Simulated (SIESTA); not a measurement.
Something may be wrong with this SIESTA 5.4.2 calculation of AgI.

File run.py:

```python
from ase.io import read
from ase.calculators.siesta import Siesta
from ase.units import Ry, GPa

atoms = read("POSCAR")

fdf = {
    'SCFMustConverge': False,
    'DM.InitSpin': ['  1   0.501    54.74    45.00', '  2   0.000     0.00     0.00'],
    'WriteOrbMom': 'true',
    'OccupationFunction': 'FD',
    'ElectronicTemperature': '0.05 eV',
    'MaxSCFIterations': '50',
    'SCF.Mixer.Method': 'Pulay',
    'SCF.Mixer.Weight': '0.1',
    'SCF.Mixer.History': '10',
    'SCF.DM.Tolerance': '5.0e-05',
    'SCF.H.Tolerance': '1.0e-03 eV',
    'WriteForces': 'true',
    'Charge.Mulliken': 'end',
    'Mesh.Cutoff': '30 Ry',
}
calc = Siesta(
    label="AgI",
    command="siesta < PREFIX.fdf > PREFIX.out",
    pseudo_path="pseudos",
    pseudo_qualifier="",
    xc=('VDW', 'C09'),
    basis_set="DZ",
    mesh_cutoff=800 * Ry,
    energy_shift=0.02 * Ry,
    kpts=[6, 6, 6],
    spin="spin-orbit",
    fdf_arguments=fdf,
)
atoms.calc = calc

print(f"energy = {atoms.get_potential_energy():.6f} eV")
free = atoms.get_potential_energy(force_consistent=True)
print(f"free energy = {free:.6f} eV")
print("forces (eV/A):")
print(atoms.get_forces(apply_constraint=False).round(6))
print("stress (GPa, Voigt order, tension positive):", (atoms.get_stress() / GPa).round(4))
```

The input POSCAR:

```
AgI
1.0
    0.0000000000      3.0845000000      3.0845000000
    3.0845000000      0.0000000000      3.0845000000
    3.0845000000      3.0845000000      0.0000000000
I Ag
1 1
Direct
    0.4902530000      0.5013740000      0.5043050000
    0.0158450000     -0.0038630000     -0.0057080000
```

Potentials or basis: PseudoDojo 0.4 standard (PBE files, fully relativistic), DZ (energy shift 0.02 Ry).

Command:

```bash
$ python run.py
```

Output:

```text
Job completed
energy = -4588.102214 eV
free energy = -4588.116682 eV
forces (eV/A):
[[-1.15569000e-01  1.19127000e-01  1.69350000e-01]
 [ 1.16063312e+02 -1.25134856e+02 -1.51609903e+02]]
stress (GPa, Voigt order, tension positive): [-230.3689 -228.842  -225.7858   35.5869  -55.6964  -47.3777]
```

Among its messages:

```text
xc_check: WARNING: Pseudopotential generated with GGA PBE functional
```

Task: Diagnose the run.

Result: The run converged. The input holds a flaw that was put in on purpose: mesh cutoff far too low (Mesh.Cutoff = 30 Ry). The program doesn't stop on it, so the numbers can't be trusted though the run ends normally.

Time and hardware: the vdW-DF-C09 single point with spin-orbit coupling behind this (2 atoms in its input) needed 13 s of wall time on one thread of Arm Neoverse V1. The host was shared with other jobs.
